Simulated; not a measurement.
## Calculated ³³S NMR of the central transition for SiS2

Cell: a structure deposited in the COD, taken as it stands.

Space group I-42d (No. 122); a = 5.4200, c = 8.7180 Å.

```csv
site,Wyckoff,site symmetry,x,y,z
Si,4a,-4..,0.0000,0.0000,0.0000
S,8d,.2.,0.2272,0.2500,0.1250
```

One atom of each set is listed; the run and its k-mesh use a cell of 6 atoms with edges of 5.80, 5.80, 5.80 Å.

Method: Kohn–Sham DFT, PBE, plane waves and PAW, scalar-relativistic, 420 eV cutoff, Γ-centred 9×9×9 k-points, Fermi–Dirac smearing 0.01 eV.

³³S has I = 3/2 and Q = -69.40 mb (Pyykkö 2018); at 21.1 T its Larmor frequency is ν₀ = 69.0 MHz. Only the quadrupole interaction is simulated: positions count from each site's isotropic chemical shift, and shift anisotropy, dipolar and J coupling are left out.

Simulated pattern of one S site (static powder, Gaussian broadening 100 kHz):

| offset (kHz) | height |
| --- | --- |
| -1256.8 | 0 |
| -1207.0 | 2 |
| -1157.2 | 12 |
| -1107.4 | 25 |
| -1057.5 | 31 |
| -1007.7 | 33 |
| -957.9 | 34 |
| -908.1 | 35 |
| -858.3 | 36 |
| -808.5 | 37 |
| -758.7 | 38 |
| -708.9 | 39 |
| -659.1 | 41 |
| -609.3 | 43 |
| -559.4 | 45 |
| -509.6 | 47 |
| -459.8 | 49 |
| -410.0 | 52 |
| -360.2 | 56 |
| -310.4 | 60 |
| -260.6 | 66 |
| -210.8 | 74 |
| -161.0 | 87 |
| -111.2 | 98 |
| -61.3 | 96 |
| -11.5 | 93 |
| 38.3 | 97 |
| 88.1 | 100 |
| 137.9 | 84 |
| 187.7 | 59 |
| 237.5 | 42 |
| 287.3 | 36 |
| 337.1 | 33 |
| 386.9 | 31 |
| 436.8 | 30 |
| 486.6 | 28 |
| 536.4 | 22 |
| 586.2 | 11 |
| 636.0 | 2 |
| 685.8 | 0 |

Q: Which |C_Q| and η does the pattern imply?

A: The pattern spans 1718 kHz before broadening and its centre of gravity is at -231 kHz, which fixes P_Q; the places of the horns and steps fix η. That gives P_Q = 25.2 MHz, |C_Q| = 22.8 MHz and η = 0.83. The sign of C_Q can't be read from the pattern.

With ν_Q/ν₀ up to 0.17, terms beyond second order are no longer negligible.

The run behind this (6 atoms in its input) took 30 s of wall time on one thread of Arm Neoverse V1. Launch command: `dft run input.yaml --threads 1 --pin off --max-ram 3072MiB --backend cpu --events-out ev --progress --plain --runs-dir out`. The host was shared, and the program was a development build.
